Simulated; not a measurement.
A plane-wave DFT run (scalar-relativistic PAW potentials unless the input names others): input and command.

```yaml
crystal:
  lattice:
    - [6.0855355, 0.0, 0.0]
    - [0.0, 4.9213461, 0.0]
    - [0.0, 0.0, 2.50051543]
  atoms:
    - { symbol: Rh, position: [0.3986661642, 0.5, 0.0], spin: 1.5 }
    - { symbol: Rh, position: [0.3986661642, 0.5, 0.5], spin: 1.5 }
    - { symbol: Rh, position: [0.6013338358, 0.5, 0.0], spin: 1.5 }
    - { symbol: Rh, position: [0.6013338358, 0.5, 0.5], spin: 1.5 }
basis:
  ecutwfc: 500
kpoints:
  mp_grid: { grid: [1, 1, 13] }
hamiltonian:
  xc: r2scan
scf:
  occupations: { method: gaussian, width: 0.05 }
  max_iter: 80
output:
  forces: true
  eigenvalues: true
  stress: true
magnetization:
  spin_polarized: true
```

```bash
dft run input.yaml --threads 2 --pin off --max-ram 5120MiB --backend cpu --events-out ev --progress --plain --runs-dir out
```

Abridged log:
```
Basis set: ecut = 500 eV, 1879 PW (Γ), exchange–correlation on 180×144×80 points (64 copies of the dense FFT grid, shifted against one another)
Bands: 45, of which v1, the nominal top of the filled ones, is band 34 counted from 1 (33 counted from 0)
Symmetry: 16 space group operations
k-points: 7 of 13
SCF iter   1: F=—  HF=-24819.336430 eV  |F-HF|=—  |Δ(HF+E_count)|=         —  Δρ=1.46e-1 (↑1.46e-1 ↓1.36e-1) dr2=2.16e1  dr2_τ=9.19e0  dr2_m=4.01e0  M=0.946 μB ∫|m|=1.332 μB  β_m=0.36  ethr=3.10e-3  ⟨swp⟩=15.0  Hψ=4660  notcnv=0
Mixer restart at iter 1: flushing history
spin=Collinear: Resta preconditioning applied to the charge; magnetization (m = ρ↑ − ρ↓) channel mixes plain (no charge-response kernel on spin).
SCF iter   2: F=—  HF=-24934.252560 eV  |F-HF|=—  |Δ(HF+E_count)|=    1.15e2  Δρ=1.13e-1 (↑8.87e-2 ↓1.13e-1) dr2=9.80e0  dr2_τ=2.28e-1  dr2_m=2.43e0  M=0.462 μB ∫|m|=0.737 μB  β_m=0.34  ethr=3.10e-3  ⟨swp⟩=3.4  Hψ=1360  notcnv=0  defer=73  κ⁻¹=1.0e0(r=1)
SCF iter   3: F=—  HF=-25021.777875 eV  |F-HF|=—  |Δ(HF+E_count)|=    8.75e1  Δρ=8.07e-2 (↑5.99e-2 ↓8.07e-2) dr2=5.84e0  dr2_τ=4.65e-2  dr2_m=8.67e-1  M=0.769 μB ∫|m|=0.932 μB  β_m=1.00  ethr=3.10e-3  ⟨swp⟩=3.2  Hψ=1192  notcnv=0  defer=74  κ⁻¹=5.7e-2(r=2)
SCF iter   4: F=—  HF=-25122.097413 eV  |F-HF|=—  |Δ(HF+E_count)|=    1.00e2  Δρ=4.97e-2 (↑3.49e-2 ↓4.97e-2) dr2=3.60e0  dr2_τ=1.04e-1  dr2_m=2.87e-1  M=0.407 μB ∫|m|=0.440 μB  β_m=1.00  ethr=3.10e-3  ⟨swp⟩=4.0  Hψ=1456  notcnv=0  defer=74  κ⁻¹=1.3e-2(r=3)
SCF iter   5: F=—  HF=-25135.093837 eV  |F-HF|=—  |Δ(HF+E_count)|=    1.30e1  Δρ=3.73e-2 (↑2.77e-2 ↓3.73e-2) dr2=2.28e0  dr2_τ=5.48e-2  dr2_m=1.29e-1  M=0.304 μB ∫|m|=0.375 μB  β_m=0.37  ethr=3.10e-3  ⟨swp⟩=2.9  Hψ=908  notcnv=0  defer=78  κ⁻¹=4.1e-3(r=4)
SCF iter   6: F=—  HF=-25154.240049 eV  |F-HF|=—  |Δ(HF+E_count)|=    1.91e1  Δρ=1.36e-2 (↑1.02e-2 ↓1.36e-2) dr2=3.22e-1  dr2_τ=7.07e-3  dr2_m=2.75e-2  M=0.154 μB ∫|m|=0.197 μB  β_m=0.30  ethr=3.10e-3  ⟨swp⟩=3.6  Hψ=1247  notcnv=0  defer=74  κ⁻¹=5.1e-4(r=5)
SCF iter   7: F=—  HF=-25155.797891 eV  |F-HF|=—  |Δ(HF+E_count)|=         —  Δρ=9.85e-3 (↑6.54e-3 ↓9.85e-3) dr2=6.81e-2  dr2_τ=2.31e-3  dr2_m=2.33e-2  M=0.035 μB ∫|m|=0.093 μB  β_m=0.76  ethr=4.73e-4  ⟨swp⟩=4.1  Hψ=1242  notcnv=0  defer=69
Mixer restart at iter 7: flushing history
SCF iter   8: F=—  HF=-25156.086368 eV  |F-HF|=—  |Δ(HF+E_count)|=   2.88e-1  Δρ=5.81e-3 (↑4.64e-3 ↓5.81e-3) dr2=5.35e-2  dr2_τ=5.94e-4  dr2_m=2.51e-3  M=0.043 μB ∫|m|=0.064 μB  β_m=0.36  ethr=1.00e-4  ⟨swp⟩=2.3  Hψ=851  notcnv=0  defer=69  κ⁻¹=1.0e0(r=1)
   ...
SCF iter  17: F=—  HF=-25156.495622 eV  |F-HF|=—  |Δ(HF+E_count)|=   1.14e-4  Δρ=8.53e-5 (↑8.53e-5 ↓6.05e-5) dr2=1.51e-5  dr2_τ=3.63e-7  dr2_m=3.65e-7  M=0.276 μB ∫|m|=0.278 μB  β_m=1.00  ethr=2.60e-8  ⟨swp⟩=2.3  Hψ=1110  notcnv=0  defer=56  κ⁻¹=4.5e-6(r=8)
SCF iter  18: F=—  HF=-25156.495641 eV  |F-HF|=—  |Δ(HF+E_count)|=   1.86e-5  Δρ=7.34e-5 (↑7.34e-5 ↓7.09e-5) dr2=1.32e-6  dr2_τ=4.75e-7  dr2_m=3.17e-6  M=0.277 μB ∫|m|=0.280 μB  β_m=1.00  ethr=2.22e-8  ⟨swp⟩=3.1  Hψ=1207  notcnv=0  defer=56  κ⁻¹=3.3e-6(r=8)
SCF iter  19: F=—  HF=-25156.495645 eV  |F-HF|=—  |Δ(HF+E_count)|=   4.09e-6  Δρ=4.10e-5 (↑3.73e-5 ↓4.10e-5) dr2=7.28e-7  dr2_τ=1.24e-7  dr2_m=8.18e-7  M=0.276 μB ∫|m|=0.279 μB  β_m=1.00  ethr=1.94e-9  ⟨swp⟩=2.5  Hψ=1174  notcnv=0  defer=56  κ⁻¹=4.0e-6(r=8)
SCF iter  20: F=—  HF=-25156.495643 eV  |F-HF|=—  |Δ(HF+E_count)|=   1.28e-6  Δρ=2.33e-5 (↑2.33e-5 ↓1.57e-5) dr2=1.51e-7  dr2_τ=3.91e-8  dr2_m=2.39e-7  M=0.275 μB ∫|m|=0.277 μB  β_m=1.00  ethr=1.07e-9  ⟨swp⟩=3.1  Hψ=1222  notcnv=0  defer=56  κ⁻¹=1.3e-6(r=8)
SCF iter  21: F=—  HF=-25156.495646 eV  |F-HF|=—  |Δ(HF+E_count)|=   2.58e-6  Δρ=1.07e-5 (↑1.07e-5 ↓5.93e-6) dr2=3.46e-8  dr2_τ=6.27e-9  dr2_m=3.42e-8  M=0.275 μB ∫|m|=0.278 μB  β_m=1.00  ethr=2.22e-10  ⟨swp⟩=2.7  Hψ=1155  notcnv=0  defer=56  κ⁻¹=1.8e-5(r=8)
SCF iter  22: F=—  HF=-25156.495647 eV  |F-HF|=—  |Δ(HF+E_count)|=   8.47e-7  Δρ=6.72e-6 (↑6.72e-6 ↓6.34e-6) dr2=4.11e-9  dr2_τ=4.20e-9  dr2_m=2.72e-8  M=0.275 μB ∫|m|=0.278 μB  β_m=1.00  ethr=5.09e-11  ⟨swp⟩=3.0  Hψ=1157  notcnv=0  defer=56  κ⁻¹=6.7e-6(r=8)
SCF iter  23: F=—  HF=-25156.495647 eV  |F-HF|=—  |Δ(HF+E_count)|=   3.70e-7  Δρ=1.10e-6 (↑1.10e-6 ↓1.04e-6) dr2=1.45e-9  dr2_τ=3.69e-11  dr2_m=1.20e-10  M=0.275 μB ∫|m|=0.278 μB  β_m=1.00  ethr=6.04e-12  ⟨swp⟩=4.6  Hψ=1768  notcnv=0  defer=56  κ⁻¹=2.0e-5(r=8)
SCF iter  24: F=-25156.495647 eV  HF=-25156.495647 eV  |F-HF|=6.18e-10  |Δ(HF+E_count)|=   3.92e-8  Δρ=5.17e-7 (↑5.17e-7 ↓5.10e-7) dr2=3.72e-10  dr2_τ=1.12e-11  dr2_m=5.75e-11  M=0.275 μB ∫|m|=0.278 μB  ethr=2.13e-12  ⟨swp⟩=13.1  Hψ=3362  notcnv=0
SCF 1 converged in 24 iterations: F = -25156.495647 eV  dr2 = 3.72e-10
this state was not tested for a lower state beside it, because the mixer in use, unlike msr1, does not test its closes by its own steps (another_mixer; see scf.mixing.algorithm and scf.lower_state_search)
SCF converged after 24 iterations
Magnetization: 0.2752 μB (34.1376 up, 33.8624 down)
Absolute magnetization: 0.2774 μB (∫|ρ↑−ρ↓|, with the PAW one-centre terms)
Spin contamination: 0.0010 ħ² per cell (⟨S²⟩ above its minimum at these occupations)
Per-site moments (μB) at R_I (Å): [(0.01731729, 0.50875329), (0.01731729, 0.50875329), (0.01731729, 0.50875329), (0.01731729, 0.50875329)]
Free energy (F): -25156.495647 eV
Harris-Foulkes:  -25156.495647 eV  (|F-HF|=6.18e-10)
Internal energy: -25156.493457 eV  (E = F + TS)
E sigma→0 (E₀):  -25156.494552 eV
Entropy (-TS):   -0.002190 eV (-0.547 meV/atom)
Fermi energy:    16.663680 eV
--- Forces (eV/Å), atoms counted from 1 ---
  atom   1  Rh  -404.63011056     0.00000000     0.00000000
  atom   2  Rh  -404.63011056     0.00000000     0.00000000
  atom   3  Rh   404.63011056     0.00000000     0.00000000
  atom   4  Rh   404.63011056     0.00000000     0.00000000
--- Stress (GPa, compression-positive) ---
     2143.539772       0.000000       0.000000
        0.000000      10.747955       0.000000
        0.000000       0.000000    3994.171485
  P = ⅓ Tr σ = 2049.4864 GPa (20494.864 kbar)
```

The run was meant for a cell not far from equilibrium. What is wrong with this input?

The fault is a lattice far too small (lattice vectors times 0.529). Setting it back cures it. The run converged all the same, with an energy at zero smearing 123.6 eV/atom above the reference's, pressure 2049.49 GPa (averaged over a cell that holds vacuum), largest force 404.630 eV/Å, no gap on the mesh, so convergence alone doesn't show that an input is right. A reference run of the cell with lattice vectors 11.5000 0.0000 0.0000; 0.0000 9.3000 0.0000; 0.0000 0.0000 4.7253 Å and the atoms in their places converged, and the end of its own relaxation has pressure 0.00 GPa (averaged over a cell that holds vacuum), largest force 0.006 eV/Å, no gap on the mesh.

Time: 20 s on 2 threads of Intel(R) Xeon(R) Processor @ 2.70GHz (shared host), peak memory 0.53 GiB.